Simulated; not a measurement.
## Zone-centre phonons of TiOs at 25 GPa: input and output

All numbers below come from an electronic-structure code, DFT PBEsol, scalar-relativistic, plane waves, PAW.

Launched with:
```bash
dft run input.yaml --threads 1 --pin off --max-ram 3072MiB --backend cpu --events-out ev --progress --plain --runs-dir out
```

Input (bare energies are in eV):
```yaml
crystal:
  lattice:
    - [2.9819472565, 0.0, 0.0]
    - [0.0, 2.9819472565, 0.0]
    - [0.0, 0.0, 2.9819472565]
  atoms:
    - { symbol: Ti, position: [0.5, 0.5, 0.5] }
    - { symbol: Os, position: [0.0, 0.0, 0.0] }
basis:
  ecutwfc: 420
kpoints:
  mp_grid: { grid: [14, 14, 14] }
hamiltonian:
  xc: pbesol
scf:
  occupations: { method: fermi_dirac, width: 0.15 }
output:
  eigenvalues: true
phonons:
  method: dfpt
  eigenvectors: true
```

The end of the output:
```
--- Phonons (Γ-DFPT): 2 representative perturbations + reference, on 288 of 2744 k-points (Σ response iterations 6) ---
  k mesh reduced under 8 symmetry operations, with k and −k counted as one. Each operation leaves every solved perturbation unchanged. A smaller set is not used because it would not reduce the number of displacements ...
  ASR residual: 2.797e-4 → 0.000e0 eV/Å²; symmetrization residual: 6.863e-6 eV/Å²
  ASR residual per site (eV/Å²): 2.80e-4 2.29e-4
  Γ frequencies (cm⁻¹): 0.00 0.00 0.00 277.67 277.67 277.67
  non-analytic LO–TO correction: not included (Born effective charges unavailable; polar crystals: no LO–TO splitting at Γ)
```

It took 18 s on 1 thread of Intel(R) Xeon(R) 6975P-C (Granite Rapids) (shared host), peak memory 0.77 GiB.

In a metal, frequencies and elastic constants depend on the k mesh and the smearing, soft modes and shear constants most. Spin–orbit coupling is left out, which can shift energies with elements as heavy as these. Other phases may be more stable at this pressure.